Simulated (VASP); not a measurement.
A run of VASP 6.6.1 is set up as follows.

The input INCAR:

```
PREC = Accurate ; ENCUT = 600
EDIFF = 1E-7 ; ISMEAR = 0
SIGMA = 0.03 ; LREAL = False
LASPH = True ; NELM = 80
ALGO = Normal ; ISIF = 3
LWAVE = False ; LCHARG = False
GGA = PE ; IVDW = 12
IBRION = 2 ; NSW = 90
EDIFFG = -0.005 ; KPAR = 2
```

KPOINTS

```
Automatic mesh
0
Gamma
  6 6 10
```

Contents of POSCAR:

```
As2Ru                                   
1.0
    5.4409585117     -0.0000000000      0.0000000000
   -0.0000000000      6.1833007461      0.0000000000
    0.0000000000      0.0000000000      2.9674170942
  As              Ru            
     4     2
Direct
     0.1699819206760021    0.3651298867667426    0.0000000000000000
     0.8300180793239978    0.6348701132332576    0.0000000000000000
     0.6699819206760022    0.1348701132332575    0.5000000000000000
     0.3300180793239980    0.8651298867667424    0.5000000000000000
     0.0000000000000000    0.0000000000000000    0.0000000000000000
     0.5000000000000000    0.5000000000000000    0.5000000000000000
```

Potentials or basis: VASP PAW PBE potentials, release 64 (As, Ru_pv).

Run with:

```sh
$ cat potpaw_PBE.64/As/POTCAR potpaw_PBE.64/Ru_pv/POTCAR > POTCAR
$ mpirun -np 2 vasp_std > vasp.out
```

**Question.** Predict the dispersion energy per atom.

**Answer.** -0.532 eV.

**Question.** Predict the band gap on the k mesh.

**Answer.** 0.55 eV, indirect (least direct gap 0.92 eV).

Final structure:
```
As Ru
1.0
     5.44015    0.00000    0.00000
     0.00000    6.18309    0.00000
     0.00000    0.00000    2.96804
As Ru
4 2
Cartesian
  0.9244 2.2575 0.0000
  4.5158 3.9256 2.9680
  3.6445 0.8340 1.4840
  1.7957 5.3491 1.4840
  5.4401 0.0000 0.0000
  2.7201 3.0915 1.4840
```

A k mesh can miss the band edges. A hybrid or GW would open this gap; PBE tends to underestimate it.

The PBE+D3(BJ) cell relaxation behind this (6 atoms in its input) took 1.7 min on 2 MPI ranks of Intel Xeon 6975P-C (Granite Rapids). The host was shared with other jobs, which can slow a run.
